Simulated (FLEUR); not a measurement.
## HfS2 under changes of volume

One of the cells (23.157 Å³/atom); the others are scaled copies at fixed shape and fractional positions:

```
Hf S
1.0
     3.63966    0.00000    0.00000
    -1.81983    3.15204    0.00000
     0.00000    0.00000    6.05556
Hf S
1 2
Direct
  0.00000 0.00000 0.00000
  0.33333 0.66667 0.23605
  0.66667 0.33333 0.76395
```

The cell is a database's computed one.

| Quantity | Value |
| --- | --- |
| Program | FLEUR MaX-R8.1 (later development tree) |
| Functional | PBEsol |
| Potentials or basis | all-electron |
| Basis | FLAPW |
| Kmax | 5.44 1/bohr |
| k mesh | 8 × 8 × 5 |
| Occupations | fermi-dirac, width 0.05 eV |
| Spin | no spin polarisation |

| volume (Å³/atom) | energy over the lowest point (meV/atom) | gap on the mesh (eV) |
| --- | --- | --- |
| 21.768 | 14.02 | 1.03 |
| 22.231 | 3.09 | 1.06 |
| 23.157 | 0.00 | 1.11 |
| 24.084 | 18.05 | 1.15 |
| 24.547 | ? | ? |

What does the run at 24.547 Å³/atom give?

Energy over the lowest point 33.75 meV/atom; gap on the mesh 1.17 eV.

Worked out: A Birch-Murnaghan fit of order 2 (a polynomial in V^(-2/3)) to the other rows has its minimum at 22.81 Å³/atom with B0 = V·E''(V) = 97 GPa at fixed shape and positions, which overstates the stiffness. It gives 33.76 meV/atom at 24.547 Å³/atom, against the run's 33.75. A straight line through the other rows of the gap, of slope 1.18 eV per unit of ln V, extrapolates to 1.18 eV, against the run's 1.17.

Energies are extrapolated to zero smearing.

Caveats: spin-orbit coupling is left out, which moves the levels of the heavy elements; an odd mesh through Γ misses points on the zone boundary, where band edges often lie; this functional lacks dispersion, which binds the layers, so the pressure and a relaxed spacing across them are unreliable.

Time and hardware: 5 timed runs behind this (PBEsol equation of state; inputs of 3 atoms) took 8.1 to 10 min of wall time each (median 9.1 min), on one thread of Arm Neoverse V1. Launch command: `inpgen -f crystal.txt -profile fastHighL; fleur_MPI`. The hosts were shared, so the times are rough.
